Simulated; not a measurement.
## SiP2O7: gradients before and after relaxing the atoms

Start: an entry of the Crystallography Open Database (COD), atoms as given.

Space group P2_1/c (No. 14); a = 4.3042, b = 7.1505, c = 6.2987 Å, β = 103.80°.

```csv
site,Wyckoff,site symmetry,x,y,z
Si,2b,-1,0.5000,0.5000,0.5000
P,4e,1,0.8871,0.6117,0.1829
O7,4e,1,0.6495,0.4887,0.2626
O11,4e,1,0.7359,0.7930,0.0911
O15,4e,1,0.1901,0.6434,0.3610
O19,2c,-1,0.0000,0.5000,0.0000
```

One atom of each set is listed.

Method: Kohn–Sham DFT, PBE, plane waves and PAW (field gradients read without the response of the frozen cores, which leaves them typically 4 to 6 % off), scalar-relativistic, 420 eV cutoff, Γ-centred 6×3×4 k-points, Fermi–Dirac smearing 0.02 eV.

The largest force at the start is 0.38 eV/Å. Relaxing the ions at fixed cell moves them by 0.022 Å at most (atom 17, O) and 0.015 Å rms. End positions:

Si (0.5000, 0.5000, 0.5000)
P (0.8865, 0.6120, 0.1837)
O7 (0.6455, 0.4877, 0.2601)
O11 (0.7370, 0.7946, 0.0906)
O15 (0.1899, 0.6460, 0.3628)
O19 (0.0000, 0.5000, 0.0000)

```
site  moved (Å)                         first shell before                          first shell after  V_zz before (10²¹ V/m²)  η before
  Si      0.000                         6 O at 1.74–1.81 Å                         6 O at 1.75–1.80 Å                     3.22      0.31
   P      0.007                         4 O at 1.50–1.57 Å                         4 O at 1.51–1.58 Å                     4.75      0.27
  O7      0.022  1 P at 1.52 Å, 1 Si at 1.77 Å, angle 131°  1 P at 1.53 Å, 1 Si at 1.77 Å, angle 130°                    12.55      0.42
 O11      0.013  1 P at 1.50 Å, 1 Si at 1.81 Å, angle 171°  1 P at 1.51 Å, 1 Si at 1.80 Å, angle 170°                    14.03      0.15
 O15      0.022  1 P at 1.52 Å, 1 Si at 1.74 Å, angle 135°  1 P at 1.53 Å, 1 Si at 1.75 Å, angle 133°                    12.78      0.33
 O19      0.000                  2 P at 1.57 Å, angle 180°                  2 P at 1.58 Å, angle 180°                    17.18      0.05
```

Problem. What are V_zz and η after the relaxation?

Solution. 

```json
{"site": "Si", "V_zz after": "2.89", "η after": "0.30", "change of V_zz": "-0.33"}
{"site": "P", "V_zz after": "4.76", "η after": "0.23", "change of V_zz": "+0.01"}
{"site": "O7", "V_zz after": "12.47", "η after": "0.45", "change of V_zz": "-0.08"}
{"site": "O11", "V_zz after": "14.24", "η after": "0.14", "change of V_zz": "+0.21"}
{"site": "O15", "V_zz after": "12.78", "η after": "0.34", "change of V_zz": "0.00"}
{"site": "O19", "V_zz after": "17.41", "η after": "0.04", "change of V_zz": "+0.23"}
```

The largest change of V_zz is on Si, from 3.22 to 2.89. In per cent, |V_zz| changes by -10 on Si, 0 on P, -1 to +1 on O (all sites that start above 0.5).

Before: At this cell the PBE pressure is 8 GPa, so with PBE the cell would grow if it were relaxed.
After: At this cell the PBE pressure is 6 GPa, so with PBE the cell would grow if it were relaxed.

Of two timed runs behind this (inputs of 20 atoms), the shorter took 26 s of wall time and the longer 59 s, on one thread of Intel Xeon 6975P-C (Granite Rapids). Launch command: `dft run input.yaml --threads 1 --pin off --max-ram 3072MiB --backend cpu --events-out ev --progress --plain --runs-dir out`. The hosts were shared with other jobs. The program was a development build.
